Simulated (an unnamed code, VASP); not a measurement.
# Two plane-wave programs on GaP

```
CELL_PARAMETERS angstrom
3.84172 0.00000 0.00000
-1.92086 3.32703 0.00000
0.00000 0.00000 6.33293
ATOMIC_POSITIONS crystal
Ga 0.33333 0.66667 0.00005
Ga 0.66667 0.33333 0.50005
P 0.33333 0.66667 0.37395
P 0.66667 0.33333 0.87395
```

Measurements of this composition are mostly on another form, of space group No. 216.

Alike in both runs: task relaxation of cell and atoms; functional revPBE; k mesh 8 × 8 × 4; occupations fermi-dirac, width 0.05 eV; no spin polarisation.

|  | VASP | unnamed code |
| --- | --- | --- |
| version | VASP 6.6.1 | unnamed code |
| potentials or method | VASP PAW PBE potentials, release 64 (Ga_d, P) | unnamed-code PAW |
| plane-wave cutoff (eV) | 600 | 420 |
| valence electrons in the cell | 36 | 36 |

|  | VASP | unnamed code | unnamed code less VASP |
| --- | --- | --- | --- |
| gap on the k mesh at the Fermi level, each at its own relaxed structure (eV) | 1.31 | 1.30 | -0.007 |
| relaxed volume (Å³/atom) | 21.24 | 21.27 | +0.031 |
| relaxed cell length with the largest relative difference (Å) | 3.905 | 3.908 | +0.0027 |
| energy change over the relaxation (meV/atom) | -12 | -12 | -0.6 |

Caveats: the PAW data sets were made with another functional, which shifts forces and pressure a little (VASP); the plane-wave basis is chosen anew once the cell has moved, so the energies of steps on either side of that aren't comparable (unnamed code); the PAW data sets come from PBE, with cores solved anew for the run's functional, which leaves a small shift of forces and pressure (unnamed code). A k mesh can miss the band edges.

Cost of the runs:

- unnamed code: 24 s of wall time on 2 threads of an AMD EPYC (Zen 3), started by `dft run input.yaml --threads 2 --pin off --max-ram 5632MiB --backend cpu --events-out ev --progress --plain --runs-dir out`.

Each time is that of a single run on a host shared with other jobs, which can slow it. The unnamed code's time covers its whole relaxation, of 5 steps. The unnamed code was a development build.
